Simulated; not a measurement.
Set up this calculation, as the native input.

```yaml
Task: band structure
Functional: r2SCAN
Potentials_or_basis: all-electron LAPW, scalar-relativistic
Cutoff: 349 eV (chosen from the basis error)
Basis_error_allowed: 0.001 eV/atom
k_mesh: 10 × 10 × 10
Occupations: fermi-dirac, width 0.05 eV
Spin: no spin polarisation
```

SiC (Moissanite 3C):

```
CELL_PARAMETERS angstrom
0.00000 2.17900 2.17900
2.17900 0.00000 2.17900
2.17900 2.17900 0.00000
ATOMIC_POSITIONS crystal
Si 0.00000 0.00000 0.00000
C 0.75000 0.75000 0.75000
```

The input as run:

input.yaml

```yaml
crystal:
  lattice:
    - [0.0, 2.179, 2.179]
    - [2.179, 0.0, 2.179]
    - [2.179, 2.179, 0.0]
  atoms:
    - { symbol: Si, position: [0.0, 0.0, 0.0] }
    - { symbol: C, position: [0.75, 0.75, 0.75] }
kpoints:
  mp_grid: { grid: [10, 10, 10] }
  band_path:
    path:
      - [0.0, 0.0, 0.0]
      - [0.5, 0.0, 0.5]
      - [0.5, 0.25, 0.75]
      - [0.375, 0.375, 0.75]
      - [0.0, 0.0, 0.0]
      - [0.5, 0.5, 0.5]
      - [0.625, 0.25, 0.625]
      - [0.5, 0.25, 0.75]
    npoints: 10
scf:
  occupations: { method: fermi_dirac, width: 0.05 }
hamiltonian:
  xc: r2scan
  pseudopotentials: { kind: all_electron, lapw: { basis_error: 0.001 } }
output:
  forces: true
  stress: true
  eigenvalues: true
```

Potentials or basis: all-electron LAPW, scalar-relativistic.

Run with:

```bash
$ dft run input.yaml --threads 1 --pin off --max-ram 3072MiB --backend cpu --events-out ev --progress --plain --runs-dir out
```

Results of the run:

| Item | Value |
| --- | --- |
| Pressure | -0.2 GPa |
| Band gap on the k mesh | 1.72 eV, indirect (least direct gap 5.06 eV) |
| Band gap along the path | 1.72 eV, indirect (least direct gap 5.06 eV) |

Wall time 19 s on 1 thread of Intel(R) Xeon(R) Processor @ 2.50GHz (Skylake/Cascade Lake) (shared host), peak memory 0.31 GiB.
